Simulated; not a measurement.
# SrFeO3 (Pm-3m): reference runs

How does SrFeO3 come out in PBE? The cell is run as given and disturbed.

Everything below comes from runs of the program. Logs are shortened: lines on timing, memory, paths and dates and some standing lists are left out, and cuts for length are marked.

### 1 The crystal as given

The structure is cubic, space group Pm-3m (No. 221). Conventional cell: a = 3.829 Å, b = 3.829 Å, c = 3.829 Å, α = 90.00°, β = 90.00°, γ = 90.00°. Sr (site symmetry m-3m) has 12 O at 2.71 Å as nearest neighbours. Fe (site symmetry m-3m) has 6 O at 1.91 Å as nearest neighbours. O (site symmetry 4/mmm) has 2 Fe at 1.91 Å as nearest neighbours.

The cell is a database's computed one.

### 2 Single point, PBE, collinear spin, ferromagnetic start

Input file input.yaml:

```yaml
crystal:
  lattice:
    - [3.8288137933, 0.0, 0.0]
    - [0.0, 3.8288137933, 0.0]
    - [0.0, 0.0, 3.8288137933]
  atoms:
    - { symbol: Sr, position: [0.0, 0.0, 0.0] }
    - { symbol: Fe, position: [0.5, 0.5, 0.5], spin: 3.0 }
    - { symbol: O, position: [0.5, 0.5, 0.0] }
    - { symbol: O, position: [0.5, 0.0, 0.5] }
    - { symbol: O, position: [0.0, 0.5, 0.5] }
hamiltonian:
  xc: pbe
  pseudopotentials: { kind: paw }
magnetization:
  spin_polarized: true
kpoints:
  mp_grid: { grid: [7, 7, 7] }
scf:
  occupations: { method: fermi_dirac, width: 0.05 }
output:
  forces: true
  stress: true
  eigenvalues: true
```

Potentials or basis: built-in PAW.

Started as:

```
> dft run input.yaml --threads 2 --pin off --max-ram 5120MiB --backend cpu --events-out ev --progress --plain --runs-dir out
```

The log of the run:

```text
Warning: RAYON_NUM_THREADS=2 ignored (pool sized by the plan → 2); use --threads N
Engine: dft, aarch64-unknown-linux-gnu
Pseudopotentials: kind: paw
Pseudopotential: Sr, paw, valence charge 10, recommended cutoff 420 eV (normal), Sr.paw
Pseudopotential: Fe, paw, valence charge 16, recommended cutoff 420 eV (normal), Fe.paw
Pseudopotential: O, paw, valence charge 6, recommended cutoff 420 eV (normal), O.paw
Functional definition: PBE
  parameter kappa = 0.804
  parameter beta = 0.06672455060314922
  exchange = pbe_x(kappa = kappa, mu = beta*pi^2/3)
  correlation = pbe_c(beta = beta)
Crystal: 5 atoms, lattice volume = 56.130 Å³
Basis set: ecut = 420 eV, 1045 PW (Γ), exchange–correlation on 54×54×54 points (8 copies of the dense FFT grid, shifted against one another)
Bands: 29, of which v1, the nominal top of the filled ones, is band 22 counted from 1 (21 counted from 0)
Symmetry: 48 space group operations
Space group: Pm-3m (ITA 221), of the structure as read, at distance tolerance 3.8e-5 Å
Magnetic group: BNS 221.92 (UNI 1594), of the structure as read, at distance tolerance 3.8e-5 Å
k-points: 20 of 343
Non-local potential: Sr, projectors of the file, l = 0: 3, l = 1: 2, l = 2: 2
Non-local potential: Fe, projectors of the file, l = 0: 3, l = 1: 2, l = 2: 3, l = 3: 1
Non-local potential: O, projectors of the file, l = 0: 2, l = 1: 2, l = 2: 1
PAW form: soft (Blöchl's): semilocal exchange-correlation on the pseudo side does not see the compensation charge
PAW one-centre angular grid: Sr, 110 points (default); XC on 64 Gauss nodes
PAW one-centre angular grid: Fe, 590 points (default); XC on 64 Gauss nodes
PAW one-centre angular grid: O, 110 points (default); XC on 64 Gauss nodes
Initial density: superposition of atomic densities (chi_scale 0.1, normalization cell, long waves kept (reshape's long-wave potential 0.00 eV rms))
Starting moments: Σ|m| = 3 μB on 1 of 5 sites
Initial wavefunctions: pseudopotential atomic-orbital guess
Functional: x = pbe(κ = 0.804, μ = 0.2195149727645171), c = pbe(β = 0.06672455060314922)
SCF iter   1: F=—  HF=-9729.981896 eV  |F-HF|=—  |Δ(HF+E_count)|=         —  Δρ=4.11e-2 (↑4.08e-2 ↓4.11e-2)  dr2=1.78e0  dr2_m=3.90e-1  M=3.350 μB ∫|m|=3.432 μB  β_m=0.30  ethr=3.10e-3  ⟨swp⟩=7.5  Hψ=5667  notcnv=0
Mixer restart at iter 1: flushing history
preconditioner: auto → Kerker (q_TF=auto, 2.620 Å⁻¹)  [metal: Δε(μ)=0.049 eV  Ē_g=12.698 eV  σ=0.050 eV  W_gap=0.24  n_scr=18 (ndim 8)  ℏωp=28.9 eV  f_vac=0.000  D(μ)=2.26/eV (n_scr^D=18)]
spin=Collinear: Kerker preconditioning applied to the charge; magnetization (m = ρ↑ − ρ↓) channel mixes plain (no charge-response kernel on spin).
SCF iter   2: F=—  HF=-9729.739878 eV  |F-HF|=—  |Δ(HF+E_count)|=   2.42e-1  Δρ=3.08e-2 (↑3.07e-2 ↓3.08e-2)  dr2=1.09e0  dr2_m=2.45e-1  M=3.414 μB ∫|m|=3.490 μB  β_m=0.65  ethr=3.10e-3  ⟨swp⟩=2.1  Hψ=1707  notcnv=0  defer=32
SCF iter   3: F=—  HF=-9729.518133 eV  |F-HF|=—  |Δ(HF+E_count)|=   2.22e-1  Δρ=8.93e-3 (↑5.76e-3 ↓8.93e-3)  dr2=5.27e-2  dr2_m=1.87e-2  M=3.495 μB ∫|m|=3.570 μB  β_m=0.69  ethr=2.48e-3  ⟨swp⟩=3.1  Hψ=2263  notcnv=0  defer=32
SCF iter   4: F=—  HF=-9729.532964 eV  |F-HF|=—  |Δ(HF+E_count)|=         —  Δρ=6.05e-3 (↑4.95e-3 ↓6.05e-3)  dr2=2.08e-2  dr2_m=1.15e-2  M=3.455 μB ∫|m|=3.529 μB  β_m=0.69  ethr=1.20e-4  ⟨swp⟩=2.2  Hψ=1843  notcnv=0  defer=31
Mixer restart at iter 4: flushing history
SCF iter   5: F=—  HF=-9729.535793 eV  |F-HF|=—  |Δ(HF+E_count)|=   2.83e-3  Δρ=5.27e-3 (↑3.65e-3 ↓5.27e-3)  dr2=9.77e-3  dr2_m=8.42e-3  M=3.408 μB ∫|m|=3.488 μB  β_m=0.43  ethr=4.72e-5  ⟨swp⟩=1.6  Hψ=1296  notcnv=0  defer=29
SCF iter   6: F=—  HF=-9729.537628 eV  |F-HF|=—  |Δ(HF+E_count)|=   1.83e-3  Δρ=3.36e-3 (↑3.36e-3 ↓1.96e-3)  dr2=1.90e-3  dr2_m=3.03e-3  M=3.346 μB ∫|m|=3.432 μB  β_m=0.74  ethr=2.22e-5  ⟨swp⟩=2.0  Hψ=2093  notcnv=0  defer=29
SCF iter   7: F=—  HF=-9729.537251 eV  |F-HF|=—  |Δ(HF+E_count)|=   3.76e-4  Δρ=1.21e-3 (↑1.21e-3 ↓1.04e-3)  dr2=3.72e-4  dr2_m=5.68e-4  M=3.319 μB ∫|m|=3.407 μB  β_m=0.68  ethr=4.31e-6  ⟨swp⟩=2.0  Hψ=2147  notcnv=0  defer=29
SCF iter   8: F=—  HF=-9729.537283 eV  |F-HF|=—  |Δ(HF+E_count)|=   3.21e-5  Δρ=4.64e-4 (↑1.34e-4 ↓4.64e-4)  dr2=9.30e-5  dr2_m=3.13e-5  M=3.330 μB ∫|m|=3.417 μB  β_m=0.84  ethr=8.46e-7  ⟨swp⟩=2.0  Hψ=1961  notcnv=0  defer=29
SCF iter   9: F=—  HF=-9729.537787 eV  |F-HF|=—  |Δ(HF+E_count)|=   5.04e-4  Δρ=9.04e-5 (↑5.67e-5 ↓9.04e-5)  dr2=8.99e-6  dr2_m=3.74e-7  M=3.335 μB ∫|m|=3.422 μB  β_m=0.92  ethr=2.11e-7  ⟨swp⟩=2.3  Hψ=1991  notcnv=0  defer=29
SCF iter  10: F=—  HF=-9729.537790 eV  |F-HF|=—  |Δ(HF+E_count)|=   2.85e-6  Δρ=3.82e-5 (↑1.44e-5 ↓3.82e-5)  dr2=1.00e-6  dr2_m=1.29e-7  M=3.335 μB ∫|m|=3.422 μB  β_m=0.96  ethr=2.04e-8  ⟨swp⟩=2.1  Hψ=1942  notcnv=0  defer=29
SCF iter  11: F=—  HF=-9729.537790 eV  |F-HF|=—  |Δ(HF+E_count)|=   4.18e-7  Δρ=1.50e-5 (↑7.17e-6 ↓1.50e-5)  dr2=2.28e-7  dr2_m=1.29e-8  M=3.335 μB ∫|m|=3.421 μB  β_m=0.98  ethr=2.28e-9  ⟨swp⟩=2.2  Hψ=1621  notcnv=0  defer=29
SCF iter  12: F=—  HF=-9729.537790 eV  |F-HF|=—  |Δ(HF+E_count)|=   3.00e-8  Δρ=3.46e-6 (↑3.46e-6 ↓1.55e-6)  dr2=1.22e-8  dr2_m=1.26e-9  M=3.335 μB ∫|m|=3.421 μB  β_m=0.99  ethr=5.19e-10  ⟨swp⟩=2.2  Hψ=1626  notcnv=0  defer=29
SCF iter  13: F=-9729.537790 eV  HF=-9729.537790 eV  |F-HF|=7.68e-10  |Δ(HF+E_count)|=   2.38e-9  Δρ=7.76e-7 (↑5.79e-7 ↓7.76e-7)  dr2=1.22e-9  dr2_m=2.58e-11  M=3.335 μB ∫|m|=3.421 μB  ethr=2.77e-11  ⟨swp⟩=6.3  Hψ=4131  notcnv=0
SCF 1 converged in 13 iterations: F = -9729.537790 eV  dr2 = 1.22e-9
the search or the solves at the SCF's close seem to have found levels that the self-consistency loop had missed (the run counts 1). By its estimate they hold under 1e-12 electrons; where the run keeps them, the occupations were computed again with them
SCF converged after 13 iterations
Magnetization: 3.3349 μB (23.6675 up, 20.3325 down)
Absolute magnetization: 3.4279 μB (∫|ρ↑−ρ↓|, with the PAW one-centre terms)
Spin contamination: 0.0504 ħ² per cell (⟨S²⟩ above its minimum at these occupations)
Per-site moments (μB) at R_I (Å): [(0.00959788425396423, 1.116794331321495), (2.580204117939041, 0.789692844868125), (0.14665839041725398, 0.789692844868125), (0.14665839041725431, 0.789692844868125), (0.14665839041725356, 0.789692844868125)]
Free energy (F): -9729.537790 eV
Harris-Foulkes:  -9729.537790 eV  (|F-HF|=7.68e-10)
Internal energy: -9729.520786 eV  (E = F + TS)
E sigma→0 (E₀):  -9729.529288 eV
Entropy (-TS):   -0.017005 eV (-3.401 meV/atom)
Fermi energy:    11.071234 eV
--- Per-component energies (eV) ---
  E_band       = -351.200471
  E_kinetic    = 1115.187977
  E_local      = -4347.651781  (includes V_loc(G=0)·N_el)
  E_nonlocal   = 562.804385
  E_hartree    = 1676.348334
  E_xc         = -513.226384
  E_vxc        = -597.282513  (∫ρ·V_xc dr)
  E_paw        = -4529.984031  (= ΣΔE_a)
  E_vpaw       = -436.961528  (= ΣTr[D̂ρ^β])
  E_aug_tail   = 0.008598  (compensation charges beyond the density's cutoff)
  E_ewald      = -3693.007883
  E_smearing   = -0.017005  (= −TS)
  E_closure    = 0.000000  (closes the sum)
  Σ components = -9729.537790   (vs F -9729.537790, Δ=0.00e0)
--- Forces (eV/Å), atoms counted from 1 ---
  atom   1  Sr    -0.00000000     0.00000000    -0.00000000
  atom   2  Fe     0.00000000    -0.00000000    -0.00000000
  atom   3  O      0.00000000    -0.00000000    -0.00000000
  atom   4  O      0.00000000    -0.00000000     0.00000000
  atom   5  O      0.00000000    -0.00000000     0.00000000
  max |Σ_I F_I| component: 9.11e-29 eV/Å
--- Stress (GPa, compression-positive) ---
        1.073395       0.000000       0.000000
        0.000000       1.073395       0.000000
        0.000000       0.000000       1.073395
  P = ⅓ Tr σ = 1.0734 GPa (10.734 kbar)
--- Band table (eV; the first three rows and the last of 40) ---
  k-point 0 ↑: bands = ["-79.0545", "-45.0385", "-45.0385", "-45.0385", "-21.9215", "-7.7991", "-6.2947", "-6.2947", "-3.9382", "-3.9382", "-3.9382", "6.4352", "6.4352", "6.4352", "7.4558", "7.4558", "7.4558", "8.9750", "8.9750", "9.0151", "9.0151", "9.0151", "9.7890", "9.7890", "9.7890", "16.1240", "16.1240", "17.1771", "18.8236"]
  k-point 1 ↑: bands = ["-79.0545", "-45.0389", "-45.0385", "-45.0385", "-21.9154", "-7.7891", "-6.3693", "-6.2865", "-3.9244", "-3.9244", "-3.8121", "5.9461", "6.4087", "6.4087", "7.2616", "7.2616", "7.4607", "8.6236", "8.8341", "8.9819", "9.1408", "9.1408", "9.8083", "9.8083", "10.3506", "16.4724", "16.4839", "17.6554", "18.8524"]
  k-point 2 ↑: bands = ["-79.0545", "-45.0396", "-45.0384", "-45.0384", "-21.9017", "-7.7943", "-6.4666", "-6.2679", "-3.8932", "-3.8932", "-3.5687", "5.1013", "6.3695", "6.3695", "6.8896", "6.8896", "7.4717", "8.0913", "8.4867", "8.9819", "9.2645", "9.2645", "9.9435", "9.9435", "11.1387", "17.2926", "17.3536", "18.9007", "18.9203"]
  k-point 19 ↓: bands = ["-75.7419", "-41.8158", "-41.8158", "-41.8158", "-21.8326", "-6.3542", "-6.1926", "-6.1926", "-4.1820", "-4.1820", "-4.0752", "4.3027", "5.7809", "5.7809", "6.6108", "6.7278", "6.7278", "10.4382", "10.4382", "10.5361", "12.3331", "12.3503", "12.3503", "15.2599", "15.2599", "18.0265", "18.0863", "18.0863", "20.5752"]
```

Wall time 3.8 s (2 threads of Arm Neoverse V1, shared host); peak memory 0.36 GiB.

What came out:

| Quantity | Value |
| --- | --- |
| Free energy | -9729.5378 eV |
| Pressure | 1.1 GPa |
| Band gap on the k mesh | none (metal or under the smearing width) |
| Net moment | 3.33 μB per cell |
| Absolute moment | 3.43 μB per cell |
| Site moments | Sr +0.01; Fe +2.58; O +0.15 μB |

Levels at points of the mesh, in eV from the Fermi level:
Spin up:
| k point | band 21 | band 22 | band 23 | band 24 | band 25 | band 26 | band 27 | band 28 |
| --- | --- | --- | --- | --- | --- | --- | --- | --- |
| (0.00, 0.00, 0.00) | -2.06 | -2.06 | -1.28 | -1.28 | -1.28 | 5.05 | 5.05 | 6.11 |
Spin down:
| k point | band 16 | band 17 | band 18 | band 19 | band 20 | band 21 | band 22 | band 23 | band 24 | band 25 |
| --- | --- | --- | --- | --- | --- | --- | --- | --- | --- | --- |
| (0.00, 0.00, 0.00) | -1.69 | -1.69 | -1.04 | -1.04 | -1.04 | -0.67 | -0.67 | -0.67 | 0.47 | 0.47 |

Caveat: the pressure holds a Pulay correction of +0.7 GPa for the finite cutoff; a cell with one magnetic atom can't hold antiferromagnetic order, which such compounds often take; semilocal functionals often make such compounds metallic where correlation or magnetic order opens a gap, which also shifts bond lengths. With open d or f shells a metallic result of PBE can be an artefact of self-interaction; +U or a hybrid may open a gap.

### 3 Single point, PBE, collinear spin, ferromagnetic start (atoms moved at random, drawn with an rms of 0.05 Å)

Input file input.yaml:

```yaml
crystal:
  lattice:
    - [3.8288137933, 0.0, 0.0]
    - [0.0, 3.8288137933, 0.0]
    - [0.0, 0.0, 3.8288137933]
  atoms:
    - { symbol: Sr, position: [0.016224, -0.006426, -0.00688] }
    - { symbol: Fe, position: [0.503372, 0.494862, 0.500265], spin: 3.0 }
    - { symbol: O, position: [0.509946, 0.505211, -0.015127] }
    - { symbol: O, position: [0.516669, 0.000168, 0.490863] }
    - { symbol: O, position: [0.020658, 0.505889, 0.505263] }
hamiltonian:
  xc: pbe
  pseudopotentials: { kind: paw }
magnetization:
  spin_polarized: true
kpoints:
  mp_grid: { grid: [7, 7, 7] }
scf:
  occupations: { method: fermi_dirac, width: 0.05 }
output:
  forces: true
  stress: true
  eigenvalues: true
```

Potentials or basis: built-in PAW.

Started as:

```
> dft run input.yaml --threads 2 --pin off --max-ram 5120MiB --backend cpu --events-out ev --progress --plain --runs-dir out
```

It took 45 s on 2 threads of Arm Neoverse V1, shared host; peak memory 0.72 GiB.

Results (log left out):

```
Free energy            : -9729.4960 eV
Pressure               : 1.8 GPa
Largest force          : 0.658 eV/Å
Band gap on the k mesh : none (metal or under the smearing width)
Net moment             : 3.31 μB per cell
Absolute moment        : 3.40 μB per cell
Site moments           : Sr +0.01; Fe +2.51; O +0.14, +0.15 μB
```

Forces in eV/Å, atoms in the order of the input:
```
Sr  -0.117  0.092  0.065
Fe   0.430  0.136 -0.281
O    0.136 -0.148  0.627
O    0.021  0.081 -0.085
O   -0.470 -0.161 -0.326
```

Stress tensor (GPa, compression positive):
```
2.14 0.01 0.10
0.01 1.31 0.03
0.10 0.03 1.95
```

Levels at points of the mesh, in eV from the Fermi level:
Spin up:
```tsv
k point	band 22	band 23	band 24	band 25	band 26	band 27
(0.00, 0.00, 0.00)	-1.96	-1.28	-1.22	-1.17	5.00	5.01
```
Spin down:
| k point | band 17 | band 18 | band 19 | band 20 | band 21 | band 22 | band 23 | band 24 |
| --- | --- | --- | --- | --- | --- | --- | --- | --- |
| (0.00, 0.00, 0.00) | -1.75 | -1.36 | -1.23 | -1.20 | -0.61 | -0.54 | -0.43 | 0.51 |

Caveat: the pressure holds a Pulay correction of +0.7 GPa for the finite cutoff; a cell with one magnetic atom can't hold antiferromagnetic order, which such compounds often take; semilocal functionals often make such compounds metallic where correlation or magnetic order opens a gap, which also shifts bond lengths.
